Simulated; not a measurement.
## A run on Tl2MoO4

```yaml
crystal:
  lattice:
    - [6.2660020871, 0.0, 0.0]
    - [-3.1330010435, 5.4265169876, 0.0]
    - [0.0, 0.0, 8.103]
  atoms:
    - { symbol: Tl, position: [0.0, 0.0, 0.0] }
    - { symbol: Tl, position: [0.0, 0.0, 0.5] }
    - { symbol: Tl, position: [0.6666666667, 0.3333333333, 0.1687576519] }
    - { symbol: Tl, position: [0.3333333333, 0.6666666667, 0.8312423481] }
    - { symbol: Mo, position: [0.6666666667, 0.3333333333, 0.6857377346] }
    - { symbol: Mo, position: [0.3333333333, 0.6666666667, 0.3142622654] }
    - { symbol: O, position: [0.6666666667, 0.3333333333, 0.4664615279] }
    - { symbol: O, position: [0.3333333333, 0.6666666667, 0.5335384721] }
    - { symbol: O, position: [0.1794419927, 0.8205580073, 0.2388831527] }
    - { symbol: O, position: [0.1794419927, 0.3588839855, 0.2388831527] }
    - { symbol: O, position: [0.6411160145, 0.8205580073, 0.2388831527] }
    - { symbol: O, position: [0.8205580073, 0.1794419927, 0.7611168473] }
    - { symbol: O, position: [0.3588839855, 0.1794419927, 0.7611168473] }
    - { symbol: O, position: [0.8205580073, 0.6411160145, 0.7611168473] }
kpoints:
  mp_grid: { grid: [4, 4, 3], kspacing: 0.3 }
scf:
  occupations: { method: fermi_dirac, width: 0.02 }
  max_iter: 100
hamiltonian:
  xc: pbe
  pseudopotentials: { kind: paw }
output:
  forces: true
  stress: true
  populations: true
  efg:
    quadrupole_moments_barn: { Mo: -0.022, O: -0.02558 }
    contact_densities: true
```

```sh
dft run input.yaml --threads 1 --pin off --max-ram 2560MiB --backend cpu --events-out ev --progress --plain --runs-dir out
```

(1) What happens when this input is run?

Results:

(1) The input was rejected before any iteration. The input holds both a mesh and a spacing. The program says:

```
Error: invalid value for `kpoints.mp_grid.kspacing`: mutually exclusive with `grid` — set one or the other
```

Against a sound input the change was `kpoints.mp_grid.kspacing`: not typed → 0.3; `scf.max_iter`: not typed → 100.

With the sound settings the run converges and gives V_zz (10²¹ V/m²) Tl1 -9.92 (η 0.00), Tl2 -11.14 (η 0.00), Tl3 -22.6 (η 0.00), Mo -1.38 (η 0.00), O7 3.03 (η 0.00), O9 1.08 (η 0.43); a site carries the number of its first atom in the input. These hold for the positions as typed, which a relaxation reached. Spin–orbit coupling is left out, which by the program's warning shifts gradients at and beside heavy atoms such as Tl by some per cent, and by up to a factor of two. The database entry as given showed forces above 3 eV/Å or a pressure above 30 GPa, though relaxing it moves no atom far.
